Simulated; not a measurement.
**Li2Se: the band gap up the ladder of functionals**

One table from this session's results is given with a row withheld; the runs are named, their logs left out.

Program: an electronic-structure code. PAW datasets, plane waves. Spin-unpolarised throughout; all numbers are computed.

## Starting point

The cell was relaxed beforehand with r2SCAN.

The symmetry is Fm-3m (No. 225, cubic); a = 5.987 Å in the conventional setting, 17.88 Å³ an atom. Near Li stand 4 Se at 2.59 Å; near Se stand 8 Li at 2.59 Å.

The structure in full:

Space group Fm-3m (No. 225). a = 5.987 Å, b = 5.987 Å, c = 5.987 Å, α = 90.00°, β = 90.00°, γ = 90.00°
```csv
atom,site,symmetry,x,y,z
Li,8c,-43m,0.2500,0.7500,0.7500
Se,4a,m-3m,0.0000,0.0000,0.0000
```

Set-up of the first run:

File input.yaml:

```yaml
crystal:
  lattice:
    - [0.0, 2.9934587684, 2.9934587684]
    - [2.9934587684, 0.0, 2.9934587684]
    - [2.9934587684, 2.9934587684, 0.0]
  atoms:
    - { symbol: Li, position: [0.25, 0.25, 0.25] }
    - { symbol: Li, position: [0.75, 0.75, 0.75] }
    - { symbol: Se, position: [0.0, 0.0, 0.0] }
kpoints:
  mp_grid: { grid: [8, 8, 8] }
  band_path:
    path:
      - [[0.0, 0.0, 0.0], [0.5, 0.0, 0.5], [0.625, 0.25, 0.625]]
      - [[0.375, 0.375, 0.75], [0.0, 0.0, 0.0], [0.5, 0.5, 0.5], [0.5, 0.25, 0.75], [0.5, 0.0, 0.5]]
    npoints: 10
hamiltonian:
  xc: pbe
scf:
  occupations: { method: fermi_dirac, width: 0.02 }
  n_extra_bands: 4
output:
  forces: true
  stress: true
  eigenvalues: true
```

The run is started by

```sh
dft run input.yaml --threads 2 --pin off --max-ram 2211MiB --backend cpu --events-out ev --progress --plain --runs-dir out
```

Among the steps run: PBE band path; r2SCAN; HSE06 at the same geometry; PBE+SOC; PBE0; LDA; One-shot GW from PBE; G0W0 on PBE; DDH-PBE0 at the same geometry; HSE06+SOC at the same geometry; r2SCANh at the same geometry; r2SCAN0 at the same geometry.

One of the session's tables, all rows but one given; the rest of the session is left out.

```
                     level  gap (eV)
                       PBE      2.97
                    r2SCAN      3.48
                     HSE06      3.82
                   PBE+SOC      2.85
                      PBE0      4.48
                       LDA      2.81
G0W0@PBE (160 empty bands)      4.38
G0W0@PBE (397 empty bands)      4.52
                  DDH-PBE0      4.36
                 HSE06+SOC         ?
                   r2SCANh      4.00
                   r2SCAN0      4.78
```

Q: Estimate the row for HSE06+SOC from the others.

As computed: gap (eV): 3.68. In the column «gap (eV)» it lies between r2SCAN (3.48) and HSE06 (3.82).

Meshes: PBE 8×8×8, r2SCAN 8×8×8, HSE06 6×6×6, PBE+SOC 8×8×8, PBE0 6×6×6, LDA 8×8×8, DDH-PBE0 6×6×6, HSE06+SOC 4×4×4, r2SCANh 6×6×6, r2SCAN0 6×6×6

In words: LDA gives the least gap, 2.81 eV, and r2SCAN0 the largest, 4.78 eV. Against G0W0@PBE, PBE is short by 1.55 eV, at 66 % of it, and r2SCAN 77 %. PBE0 lies 0.67 eV above HSE06, which differs from it by screening the long-range exchange. G0W0 values are finite-basis, finite-mesh values.

To keep in mind: Warnings in the runs' records: stress scf threshold loose, stress exchange threshold loose.

Time and hardware: 12 timed runs behind this (inputs of 3 atoms) took 1.2 s to 1.7 min of wall time each (median 65 s), on 2 threads of Arm Neoverse V1. For example: LDA single point, 1.2 s; PBE band structure, 1.5 s; r2SCAN single point, 2.9 s; HSE06 single point, 66 s; r2SCANh single point, 79 s; r2SCAN0 single point, 79 s. Each time covers all that its run computed. The hosts were shared, and the program was a development build.
